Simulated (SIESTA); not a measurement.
# KNbO3 (Pm-3m) in SIESTA: reference runs, part 2 of 2

SIESTA 5.4.2. The steps go on from the part before.

**3. Single point, PBE (atoms moved at random, drawn with an rms of 0.05 Å)**

Contents of KNbO3.fdf:

```
SystemName                      KNbO3
SystemLabel                     KNbO3
NumberOfSpecies                 3
NumberOfAtoms                   5
%block ChemicalSpeciesLabel
  1  41 Nb
  2  19 K
  3   8 O
%endblock ChemicalSpeciesLabel

LatticeConstant                 1.0 Ang
%block LatticeVectors
     4.0291827800     0.0000000000     0.0000000000
     0.0000000000     4.0291827800     0.0000000000
     0.0000000000     0.0000000000     4.0291827800
%endblock LatticeVectors
AtomicCoordinatesFormat         Fractional
%block AtomicCoordinatesAndAtomicSpecies
     0.4984170000     0.4917080000     0.5124710000  1  Nb
     0.0054820000     0.0073230000    -0.0054230000  2  K
     0.5046100000     0.4992340000     0.0011210000  3  O
     0.4853670000     0.0000350000     0.5069500000  3  O
    -0.0001080000     0.5018630000     0.5032990000  3  O
%endblock AtomicCoordinatesAndAtomicSpecies

%block kgrid.MonkhorstPack
    7   0   0  0.0
    0   7   0  0.0
    0   0   7  0.0
%endblock kgrid.MonkhorstPack
XC.Functional                   GGA
XC.Authors                      PBE
PAO.BasisSize                   DZP
PAO.EnergyShift                 0.002 Ry
Mesh.Cutoff                     800 Ry
OccupationFunction              FD
ElectronicTemperature           0.05 eV
MaxSCFIterations                120
SCF.MustConverge                false
SCF.Mixer.Method                Pulay
SCF.Mixer.Weight                0.25
SCF.Mixer.History               8
SCF.DM.Tolerance                5.0e-05
SCF.H.Tolerance                 1.0e-03 eV
WriteForces                     true
Charge.Mulliken                 end
%block PAO.Basis
  Nb 5
  n=4 0 1
    3.469
  n=5 0 2
    9.500 0.000
  n=4 1 1
    4.040
  n=5 1 1
    9.500
  n=4 2 2
    7.764 0.000
  K 5
  n=3 0 1
    4.024
  n=4 0 2
    9.500 0.000
  n=3 1 1
    4.801
  n=4 1 1
    9.500
  n=3 2 1
    7.000
%endblock PAO.Basis
```

Potentials or basis: PseudoDojo 0.4 standard (PBE files), DZP (energy shift 0.002 Ry; d shell added on K).

On the command line:

```console
> siesta < KNbO3.fdf > KNbO3.out 2>&1
```

KNbO3.out:

```text
Version         : 5.4.2

[... 6 lines left out ...]
 NOTE: Please see the manual for full details and compatibility measures.

reinit: Reading from standard input
reinit: Dumping input in INPUT_TMP.10812
************************** Dump of input data file ****************************
SystemName                      KNbO3
SystemLabel                     KNbO3
NumberOfSpecies                 3
NumberOfAtoms                   5
%block ChemicalSpeciesLabel
  1  41 Nb
  2  19 K
  3   8 O
%endblock ChemicalSpeciesLabel
LatticeConstant                 1.0 Ang
%block LatticeVectors
     4.0291827800     0.0000000000     0.0000000000
     0.0000000000     4.0291827800     0.0000000000
     0.0000000000     0.0000000000     4.0291827800
%endblock LatticeVectors
AtomicCoordinatesFormat         Fractional
%block AtomicCoordinatesAndAtomicSpecies
     0.4984170000     0.4917080000     0.5124710000  1  Nb
     0.0054820000     0.0073230000    -0.0054230000  2  K
     0.5046100000     0.4992340000     0.0011210000  3  O
     0.4853670000     0.0000350000     0.5069500000  3  O
    -0.0001080000     0.5018630000     0.5032990000  3  O
%endblock AtomicCoordinatesAndAtomicSpecies
%block kgrid.MonkhorstPack
    7   0   0  0.0
    0   7   0  0.0
    0   0   7  0.0
%endblock kgrid.MonkhorstPack
XC.Functional                   GGA
XC.Authors                      PBE
PAO.BasisSize                   DZP
PAO.EnergyShift                 0.002 Ry
Mesh.Cutoff                     800 Ry
OccupationFunction              FD
ElectronicTemperature           0.05 eV
MaxSCFIterations                120
SCF.MustConverge                false
SCF.Mixer.Method                Pulay
SCF.Mixer.Weight                0.25
SCF.Mixer.History               8
SCF.DM.Tolerance                5.0e-05
[... 899 lines left out ...]
siesta:      3   -0.021338    0.059665   -0.001138
siesta:      4    0.246948    0.161325   -0.163984
siesta:      5   -0.162759    0.022592   -0.110265
siesta: ----------------------------------------
siesta:    Tot   -0.000158    0.001689   -0.000454

siesta: Stress tensor (static) (eV/Ang**3):
siesta:    -0.020038    0.000140    0.000653
siesta:     0.000140   -0.021202    0.000452
siesta:     0.000653    0.000452   -0.023194

siesta: Cell volume =         65.411018 Ang**3

siesta: Pressure (static):
siesta:                Solid            Molecule  Units
siesta:           0.00023393          0.00022527  Ry/Bohr**3
siesta:           0.02147801          0.02068346  eV/Ang**3
siesta:          34.41156703         33.13855759  kBar

Basis Enthalpy Calculation:
    Basis Pressure for species 1(Nb) :      0.2000000 GPa
    Basis Pressure for species 2(K) :      0.2000000 GPa
    Basis Pressure for species 3(O) :      0.2000000 GPa

    Orbital volume contribution        =           5.094872 eV
    (Free)E + p_basis*V_orbitals       =       -3861.968162 eV
    (Free)Eharris+ p_basis*V_orbitals  =       -3861.968162 eV

mulliken: Atomic and Orbital Populations:

Species: Nb
Atom  Qatom  Qorb
               4s      5s      5s      4py     4pz     4px     5py     5pz
               5px     4dxy    4dyz    4dz2    4dxz    4dx2-y2 4dxy    4dyz
               4dz2    4dxz    4dx2-y2
   1 12.029   1.899   0.614  -0.023   1.939   1.939   1.939   0.299   0.300
              0.299   0.266   0.266   0.481   0.267   0.478   0.251   0.252

              0.156   0.251   0.157

Species: K
Atom  Qatom  Qorb
               3s      4s      4s      3py     3pz     3px     4py     4pz
               4px     3dxy    3dyz    3dz2    3dxz    3dx2-y2
   2  7.923   1.980  -0.215   0.162   1.971   1.971   1.971  -0.063  -0.063
             -0.063   0.065   0.065   0.039   0.065   0.039

Species: O
Atom  Qatom  Qorb
               2s      2s      2py     2pz     2px     2py     2pz     2px
               3Pdxy   3Pdyz   3Pdz2   3Pdxz   3Pdx2-y2
   3  6.680   1.989  -0.125   1.908   1.433   1.906  -0.252   0.058  -0.251
              0.003   0.003   0.001   0.003   0.002
   4  6.683   1.989  -0.126   1.438   1.912   1.911   0.054  -0.255  -0.254
              0.003   0.003   0.002   0.003   0.002
   5  6.686   1.990  -0.126   1.915   1.915   1.440  -0.256  -0.256   0.052
              0.003   0.003   0.002   0.003   0.002

mulliken: Qtot =       40.000

Mulliken Atomic Populations:
Atom #   charge [q] valence [e]  Species
     1     0.970650   12.029350  Nb
     2     1.077184    7.922816  K
     3    -0.679560    6.679560  O
     4    -0.682774    6.682774  O
     5    -0.685500    6.685500  O
 Total     0.000000

Job completed
```

Run time: 2.3 min. Hardware: 1 thread of Intel Xeon Platinum 8488C (Sapphire Rapids), shared host; peak memory 0.55 GiB.

Results:

```yaml
Free_energy: -3867.0630 eV
Pressure: 3.4 GPa
Largest_force: 0.337 eV/Å
Band_gap_on_the_k_mesh: 1.33 eV, indirect (least direct gap 1.85 eV)
```

Forces on the atoms (eV/Å):
```
Nb   0.062 -0.056  0.053
K   -0.125 -0.186  0.222
O   -0.021  0.060 -0.001
O    0.247  0.161 -0.164
O   -0.163  0.023 -0.110
```

Caveat: semicore shells carry a single zeta, which can move pressures by several GPa and volumes by a few percent; an odd mesh through Γ misses points on the zone boundary, where band edges often lie; the basis of atomic orbitals isn't converged, which shifts pressures, moduli and gaps.
